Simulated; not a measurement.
A crystal relaxed with r2SCAN has space group R-3m:H (No. 166) and a = 4.188 Å, c = 20.270 Å.

| atom | site | x | y | z |
| --- | --- | --- | --- | --- |
| Cs | 6c | 0.3333 | 0.6667 | 0.9255 |
| Xx | 3a | 0.0000 | 0.0000 | 0.0000 |

r2SCAN gives an indirect gap of 1.32 eV, from L to Γ; the least direct gap is 1.88 eV at Γ. The PBE gap is indirect, 0.98 eV (L to Γ), below the direct gap of 1.52 eV at Γ. Meshes: r2SCAN 8×8×8, PBE 8×8×8. r2SCAN's ε∞ is 4.2 along x and y, 3.8 along z.

**Question.** Which element is Xx?
A. Te
B. S
C. O
D. Se

**Answer.** C. Xx is O: Cs₂O (started from an entry of an open crystallographic database). Cs is surrounded by 3 O at 2.85 Å; O is surrounded by 6 Cs at 2.85 Å.

Calculated for a static, non-magnetic cell.

Spin-orbit coupling is left out.

Timing: 6 timed runs behind this (inputs of 3 atoms) took 3.3 s to 4.1 min of wall time each (median 16 s), on 2 threads of Intel Xeon Platinum 8375C (Ice Lake). The hosts were shared, and the program was a development build.
